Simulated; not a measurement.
A sound run on Ni₃Pt (Pm-3m), volume scaled by 0.94 (DFT, LDA, all-electron LAPW, scalar-relativistic):

```yaml
crystal:
  lattice:
    - [3.5505752776, 0.0, 0.0]
    - [0.0, 3.5505752776, 0.0]
    - [0.0, 0.0, 3.5505752776]
  atoms:
    - { symbol: Ni, position: [0.5, 0.0, 0.5], spin: 1.5 }
    - { symbol: Ni, position: [0.0, 0.5, 0.5], spin: 1.5 }
    - { symbol: Ni, position: [0.5, 0.5, 0.0], spin: 1.5 }
    - { symbol: Pt, position: [0.0, 0.0, 0.0], spin: 0.6 }
magnetization:
  spin_polarized: true
kpoints:
  mp_grid: { grid: [9, 9, 9] }
scf:
  occupations: { method: fermi_dirac, width: 0.05 }
  lower_state_search: "off"
hamiltonian:
  xc: lda
  pseudopotentials: { kind: all_electron, lapw: { basis_error: 0.001 } }
output:
  forces: true
  stress: true
  eigenvalues: false
  populations: true
```

It converged in 18 iterations. Site moments (μB): Ni1 0.61, Ni2 0.61, Ni3 0.61, Pt4 0.30. Cell moment 2.09 μB. Pressure 2.96 GPa.

The input is then changed, output keys apart:

```diff
-  occupations: { method: fermi_dirac, width: 0.05 }
+  occupations: { method: cold, width: 0.1 }
+  mixing: { preconditioner: kerker_dos }
```

**Question.** What does the program do with it?

**Answer.** Self-consistency was reached. Free energy -624629.5692 eV against -624629.5978 eV (not comparable, since the functional, the files or the filling changed), cell moment 2.17 μB, pressure 2.95 GPa.
```
settings of this run that can trade accuracy for cost: output.eigenvalues: false. Do not mix this run's numbers with those of runs without the same settings; the input reference describes each key
Ni: projections on atomic orbitals take those of the free atom 1s2 2s2 2p6 3s2 3p6 3d8 4s2, of charge +0.00 (hamiltonian.pseudopotentials.projection_atoms)
Pt: projections on atomic orbitals take those of the free atom 1s2 2s2 2p6 3s2 3p6 3d10 4s2 4p6 4d10 4f14 5s2 5p6 5d9 6s1, of charge +0.00 (hamiltonian.pseudopotentials.projection_atoms)
LAPW: plane waves up to 9.202 Å⁻¹, error target 1.0e-3 eV per atom; small_component_spin mean_spin; Ni in spheres of 1.224 Å, 18 of its electrons in bands, Dirac shells []; Pt in spheres of 1.286 Å, 42 of its electrons in bands, Dirac shells [] (how accurate: hamiltonian.pseudopotentials.lapw.basis_error, Limitations)
Engine: dft
Pseudopotentials: kind: all_electron
Pseudopotential: Ni, LAPW, valence charge 18, lapw/all_electron/scalar/gaussian/Ni, Koelling and Harmon's equation, gaussian nucleus
Pseudopotential: Pt, LAPW, valence charge 42, lapw/all_electron/scalar/gaussian/Pt, Koelling and Harmon's equation, gaussian nucleus
Functional definition: SPW92
  exchange = slater_x
  correlation = pw_c
Crystal: 4 atoms, lattice volume = 44.761 Å³
Basis set: ecut = 322.62204182944146 eV, 619 PW (Γ), exchange–correlation at level 2
Bands: 61, of which v1, the nominal top of the filled ones, is band 48 counted from 1 (47 counted from 0)
Symmetry: 48 space group operations
Space group: Pm-3m (ITA 221), of the structure as read, at distance tolerance 3.6e-5 Å
Magnetic group: BNS 221.92 (UNI 1594), of the structure as read, at distance tolerance 3.6e-5 Å
k-points: 35 of 729
Non-local potential: Ni, projectors of the file, none
Non-local potential: Pt, projectors of the file, none
Initial density: superposition of atomic densities (chi_scale 0.1, normalization cell)
[...]
  Σ components = -624629.569158   (vs F -624629.569158, Δ=0.00e0)
  Basis errors (estimates in eV, not in F): energy 2.6e-4 per atom: plane waves 2.1e-4 (1.1e-4 summed), levels above the bands 0.0e0, relativity 5.8e-9, radial functions 5.0e-5, core shells 1.1e-6; eigenvalues (radial functions only) 1.1e-6; not estimated: angular momenta, meshes, grids; target (lapw.basis_error) 1.0e-3; muffin-tin radii Ni 1.224 Å, Pt 1.286 Å
--- Forces (eV/Å), atoms counted from 1 ---
  atom   1  Ni    -0.00000000     0.00000000    -0.00000000
  atom   2  Ni     0.00000000     0.00000000     0.00000000
  atom   3  Ni    -0.00000000    -0.00000000    -0.00000000
  atom   4  Pt    -0.00000000    -0.00000000    -0.00000000
  max |Σ_I F_I| component: 3.29e-30 eV/Å
--- Stress (GPa, compression-positive) ---
        2.954893      -0.000000       0.000000
       -0.000000       2.954893       0.000000
        0.000000       0.000000       2.954893
  P = ⅓ Tr σ = 2.9549 GPa (29.549 kbar)
--- Löwdin populations: 4 sites ---
  site symbol       q [e]    m [muB]
     0     Ni     27.7061     0.6318
     1     Ni     27.7061     0.6318
     2     Ni     27.7061     0.6318
     3     Pt     78.0907     0.3419
  spilling = 0.004883 (of n_electrons = 162.000000)
settings of this run that can trade accuracy for cost: output.eigenvalues: false. Do not mix this run's numbers with those of runs without the same settings; the input reference describes each key
```

Run times: of two timed runs behind this (inputs of 4 atoms), the shorter needed 74 s of wall time and the longer 76 s, on 2 threads of Arm Neoverse V1. Launch command: `dft run input.yaml --threads 2 --pin off --max-ram 6144MiB --backend cpu --events-out ev --progress --plain --runs-dir out`. The hosts were shared, so the times are rough. The program was a development build.
